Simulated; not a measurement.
**How much do the gradients of CaAsH5O6 depend on the method?**

Cell: a computed structure from the Materials Project (it need not be an observed phase), taken as it stands.

Space group Cc (No. 9); a = 6.7076, b = 15.4369, c = 6.0683 Å, β = 121.00°.

| site | Wyckoff | site symmetry | x | y | z |
| --- | --- | --- | --- | --- | --- |
| Ca | 4a | 1 | 0.4918 | 0.6724 | 0.2530 |
| H3 | 4a | 1 | 0.2024 | 0.1672 | 0.8516 |
| H5 | 4a | 1 | 0.7450 | 0.0103 | 0.9042 |
| H7 | 4a | 1 | 0.7569 | 0.0858 | 0.7331 |
| H9 | 4a | 1 | 0.2245 | 0.9899 | 0.4828 |
| H11 | 4a | 1 | 0.3888 | 0.0669 | 0.6412 |
| As | 4a | 1 | 0.5124 | 0.1755 | 0.2695 |
| O15 | 4a | 1 | 0.2325 | 0.0537 | 0.4961 |
| O16 | 4a | 1 | 0.7473 | 0.9253 | 0.3896 |
| O19 | 4a | 1 | 0.2649 | 0.1254 | 0.0033 |
| O21 | 4a | 1 | 0.3980 | 0.2215 | 0.4342 |
| O23 | 4a | 1 | 0.7263 | 0.1008 | 0.4283 |
| O25 | 4a | 1 | 0.6247 | 0.2506 | 0.1515 |

One atom of each set is listed; the run and its k-mesh use a cell of 26 atoms with edges of 8.42, 8.42, 6.07 Å.

First run. The numbers come from a DFT calculation (PBE, plane waves and PAW, scalar-relativistic, 420 eV cutoff, Γ-centred 5×5×5 k-points, Fermi–Dirac smearing 0.02 eV).

| site | V_zz (10²¹ V/m²) | η |
| --- | --- | --- |
| Ca | -1.79 | 0.84 |
| H3 | 2.37 | 0.13 |
| H5 | 2.99 | 0.12 |
| H7 | 2.94 | 0.12 |
| H9 | 3.37 | 0.15 |
| H11 | 3.64 | 0.13 |
| As | 8.53 | 0.65 |
| O15 | -14.61 | 0.74 |
| O16 | -12.00 | 0.85 |
| O19 | -12.52 | 0.83 |
| O21 | 13.81 | 0.10 |
| O23 | 13.96 | 0.07 |
| O25 | 12.67 | 0.17 |

Second run. The same atoms and settings, except that the functional is r2SCAN and the cutoff is 500 eV.

Question: What does the second run give?

Answer: 

```csv
site,V_zz,η,change of V_zz
Ca,-1.88,0.90,-0.09
H3,2.27,0.13,-0.10
H5,2.89,0.13,-0.10
H7,2.84,0.13,-0.10
H9,3.27,0.16,-0.10
H11,3.56,0.13,-0.08
As,9.08,0.65,+0.55
O15,-14.89,0.75,-0.28
O16,-12.41,0.84,-0.41
O19,-12.79,0.83,-0.27
O21,14.09,0.08,+0.28
O23,14.29,0.06,+0.33
O25,13.03,0.18,+0.36
```

The largest change of V_zz is on As, from 8.53 to 9.08. In per cent, |V_zz| changes by +5 on Ca, -4 to -2 on H, +6 on As, +2 to +3 on O (all sites that start above 0.5).

The lattice is static: at room temperature water may turn and average the couplings of its hydrogen.
For the first run: The largest force is 0.4 eV/Å, so the atoms aren't at the calculated equilibrium and relaxing them would move these values.
For the second run: At this cell the r2SCAN pressure is -5 GPa, so with r2SCAN the cell would shrink if it were relaxed. The entry's cell may itself be off. The largest force is 1.1 eV/Å, so the atoms aren't at the calculated equilibrium and relaxing them would move these values.

Timing: of two timed runs behind this (inputs of 26 atoms), the shorter needed 3 min of wall time and the longer 6.7 min, on one thread of Arm Neoverse V1. Launch command: `dft run input.yaml --threads 1 --pin off --max-ram 2560MiB --backend cpu --events-out ev --progress --plain --runs-dir out`. The hosts were shared, so the times are rough. The program was a development build.
